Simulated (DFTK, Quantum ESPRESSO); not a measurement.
Given: the input of a run of DFTK 0.8.2 on MnBr2. 

run.jl

```julia
using DFTK
using PseudoPotentialData
using Unitful, UnitfulAtomic
using LinearAlgebra, Printf
include("save.jl")
disable_threading()

# lattice vectors are the columns
lattice = austrip(1u"Å") * [          3.82          -1.91            0.0;
                      0.0   3.3082170425            0.0;
                      0.0            0.0           6.19]
symbols   = [:Br, :Br, :Mn]
positions = [[0.6666666667, 0.3333333333, 0.75],
             [0.3333333333, 0.6666666667, 0.25],
             [0.0, 0.0, 0.0]]
pseudopotentials = PseudoFamily("dojo.nc.sr.pbesol.v0_4_1.standard.upf")
elements = Dict(s => ElementPsp(s, pseudopotentials) for s in unique(symbols))
atoms    = [elements[s] for s in symbols]
magnetic_moments = [0.0, 0.0, 4.0]

build_model(lattice, positions; symmetries=true) =
    model_DFT(lattice, atoms, positions;
              functionals=PBEsol(),
              magnetic_moments,
              spin_polarization=:collinear,
              temperature=austrip(0.05u"eV"),
              smearing=Smearing.FermiDirac(),
              symmetries)
Ecut  = 48.0  # hartree
kgrid = [8, 8, 5]
tol   = 1e-6
to_GPa = ustrip(uconvert(u"GPa", 1u"hartree/bohr^3"))

model = build_model(lattice, positions)
basis = PlaneWaveBasis(model; Ecut, kgrid)
display(basis)
scfres = self_consistent_field(basis;
                               tol,
                               ρ=guess_density(basis, magnetic_moments),
                               nbandsalg=AdaptiveBands(model; n_bands_converge=21))
display(scfres.energies)
@printf "Fermi level: %.6f eV\n" ustrip(auconvert(u"eV", something(scfres.εF, NaN)))
forces = compute_forces_cart(scfres)
println("Forces (eV/Å)")
for (s, f) in zip(symbols, forces)
    @printf "%-3s %12.6f %12.6f %12.6f\n" s ustrip.(auconvert.(u"eV/Å", f))...
end
stress = compute_stresses_cart(scfres)
println("Stress (GPa)")
display(round.(stress * to_GPa; digits=4))
@printf "Total moment: %.4f μB\n" sum(spin_density(scfres.ρ)) * scfres.basis.dvol
println("Levels at the first k-point (eV): ", round.(ustrip.(auconvert.(u"eV", scfres.eigenvalues[1][1:scfres.n_bands_converge])); digits=4))
save_scf!(scfres; forces, stress)
```

Potentials or basis: dojo.nc.sr.pbesol.v0_4_1.standard.upf (PBEsol).

Run with:

```sh
$ julia --threads=1 run.jl  # save.jl only writes the numbers to a file and isn't shown; printed stress counts tension as positive
```

**Question.** Set up the same calculation for Quantum ESPRESSO 7.5. Potentials or basis there: GBRV 1.5 PBEsol, cutoff 612 eV.

**Answer.** As run (cutoffs and basis follow the program's own potentials, and thresholds, step limits or extra output files can differ):

Contents of pw.in:

```
&CONTROL
  calculation = 'scf'
  prefix = 'pwscf'
  outdir = './tmp'
  pseudo_dir = './pseudo'
  tprnfor = .true.
  tstress = .true.
  disk_io = 'low'
/
&SYSTEM
  ibrav = 0
  celldm(1) = 8
  nat = 3
  ntyp = 2
  ecutwfc = 45
  ecutrho = 360
  nbnd = 25
  occupations = 'smearing'
  smearing = 'fd'
  degauss = 0.00367493
  nspin = 2
  starting_magnetization(1) = 0
  starting_magnetization(2) = 0.2667
/
&ELECTRONS
  conv_thr = 6d-10
  electron_maxstep = 120
  mixing_beta = 0.3
/
ATOMIC_SPECIES
Br    79.9040 br_pbesol_v1.4.uspp.F.UPF
Mn    54.9380 mn_pbesol_v1.5.uspp.F.UPF
CELL_PARAMETERS alat
  0.9023442245088   0.0000000000000   0.0000000000000
 -0.4511721122544   0.7814530213931   0.0000000000000
  0.0000000000000   0.0000000000000   1.4621755889292
ATOMIC_POSITIONS crystal
Br     0.6666666667    0.3333333333    0.7500000000
Br     0.3333333333    0.6666666667    0.2500000000
Mn     0.0000000000    0.0000000000    0.0000000000
K_POINTS automatic
8 8 5 0 0 0
```

The input pp_density.in:

```
&INPUTPP
  prefix = 'pwscf'
  outdir = './tmp'
  filplot = 'density.dat'
  plot_num = 0
/
&PLOT
  nfile = 1
  filepp(1) = 'density.dat'
  iflag = 3
  output_format = 6
  fileout = 'density.cube'
/
```

Contents of pp_potential.in:

```
&INPUTPP
  prefix = 'pwscf'
  outdir = './tmp'
  filplot = 'potential.dat'
  plot_num = 11
/
&PLOT
  nfile = 1
  filepp(1) = 'potential.dat'
  iflag = 3
  output_format = 6
  fileout = 'potential.cube'
/
```

pp_spin.in

```
&INPUTPP
  prefix = 'pwscf'
  outdir = './tmp'
  filplot = 'spin.dat'
  plot_num = 6
/
&PLOT
  nfile = 1
  filepp(1) = 'spin.dat'
  iflag = 3
  output_format = 6
  fileout = 'spin.cube'
/
```

Potentials or basis: GBRV 1.5 PBEsol.

Launch:

```console
$ OMP_NUM_THREADS=1 mpirun -n 2 pw.x -nk 2 -in pw.in > pw.out
$ OMP_NUM_THREADS=1 mpirun -n 1 pp.x -in pp_density.in > pp_density.out
$ OMP_NUM_THREADS=1 mpirun -n 1 pp.x -in pp_potential.in > pp_potential.out
$ OMP_NUM_THREADS=1 mpirun -n 1 pp.x -in pp_spin.in > pp_spin.out
```

Both were run:

|  | DFTK | Quantum ESPRESSO |
| --- | --- | --- |
| Pressure | -1.4 GPa | -1.4 GPa |
| Largest force | 0.392 eV/Å | 0.391 eV/Å |
| Net moment | 5.00 μB per cell | 5.00 μB per cell |
| Absolute moment | 5.00 μB per cell | 5.00 μB per cell |

The magnetic state is the one that the start led to; the real crystal's order can differ.

Pressure is positive in compression.

Wall-clock times with 3 atoms in the input: PBEsol single point in Quantum ESPRESSO, 56 s on 2 MPI ranks of Intel Xeon 6975P-C (Granite Rapids). The hosts were shared, so the times are rough.
